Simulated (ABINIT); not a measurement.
TlBr:

```
CELL_PARAMETERS angstrom
3.98000 0.00000 0.00000
0.00000 3.98000 0.00000
0.00000 0.00000 3.98000
ATOMIC_POSITIONS crystal
Tl 0.00000 0.00000 0.00000
Br 0.50000 0.50000 0.50000
```

Base run:

- Program: ABINIT 10.8.3 (patched build)
- Functional: LDA
- Potentials or basis: PseudoDojo NC SR LDA v0.4.1 standard
- Cutoff: 707 eV
- k mesh: 5 × 5 × 5
- Occupations: fermi-dirac, width 0.05 eV
- Spin: no spin polarisation

Its results: band gap on the k mesh 2.44 eV, indirect (least direct gap 2.50 eV); pressure -3.0 GPa.

Problem. The run is repeated on the same cell with these changes: functional from LDA to PBE; potentials or basis from PseudoDojo NC SR LDA v0.4.1 standard to PseudoDojo NC SR PBE v0.4.1 standard. What comes out?

Solution. Band gap on the k mesh 2.62 eV, indirect (least direct gap 2.65 eV); pressure 1.0 GPa.

Caveats: spin-orbit coupling is left out, which as a rule narrows the gap of such compounds by several tenths of an eV; an odd mesh through Γ misses points on the zone boundary, where band edges often lie.

Wall times with 2 atoms in the input: LDA single point, 8.8 s on one thread of Arm Neoverse V2; PBE single point, 12 s on one thread of Arm Neoverse V1. Launch command: `abinit run.abi > log 2>&1`. This isn't a like-for-like benchmark. The hosts were shared with other jobs, which can slow a run.
